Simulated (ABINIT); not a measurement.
Crystal: Ga2Cu.

```xyz
3
Lattice="2.8300 0.0000 0.0000 0.0000 2.8300 0.0000 0.0000 0.0000 5.8390" Properties=species:S:1:pos:R:3 pbc="T T T"
Ga    1.4150    1.4150    4.1165
Ga    1.4150    1.4150    1.7225
Cu    0.0000    0.0000    0.0000
```

* Program: ABINIT 10.8.3 (patched build)
* Task: single point
* Functional: PBE
* Potentials or basis: JTH PAW PBE v2.0
* Cutoff: 707 eV
* k mesh: 9 × 9 × 5
* Occupations: fermi-dirac, width 0.05 eV
* Spin: no spin polarisation

On this cell: pressure 1.2 GPa; largest force 0.944 eV/Å; band gap on the k mesh none (metal or under the smearing width).

The same run follows on a disturbed copy (atoms moved at random, drawn with an rms of 0.05 Å):

```
CELL_PARAMETERS angstrom
2.83000 0.00000 0.00000
0.00000 2.83000 0.00000
0.00000 0.00000 5.83900
ATOMIC_POSITIONS crystal
Ga 0.50255 0.49491 0.70739
Ga 0.51558 0.50447 0.29534
Cu 0.98466 0.98932 0.99614
```

**Question.** What changes?

**Answer.** The energy (extrapolated to zero smearing) moves by -0.5 meV/atom; pressure 1.3 GPa; largest force 0.888 eV/Å; band gap on the k mesh none (metal or under the smearing width).

Forces in eV/Å, atoms in the order of the input:
```
Ga  -0.091 -0.035  0.752
Ga  -0.082 -0.037 -0.883
Cu   0.173  0.073  0.132
```

Stress tensor (GPa, compression positive):
```
 0.55  0.07 -0.15
 0.07  0.60 -0.15
-0.15 -0.15  2.79
```

Timing: of two timed runs behind this (PBE single point; inputs of 3 atoms), the shorter needed 2.1 min of wall time and the longer 9.4 min, on one thread of Arm Neoverse V1. Launch command: `abinit run.abi > log 2>&1`. The hosts were shared with other jobs, which can slow a run.
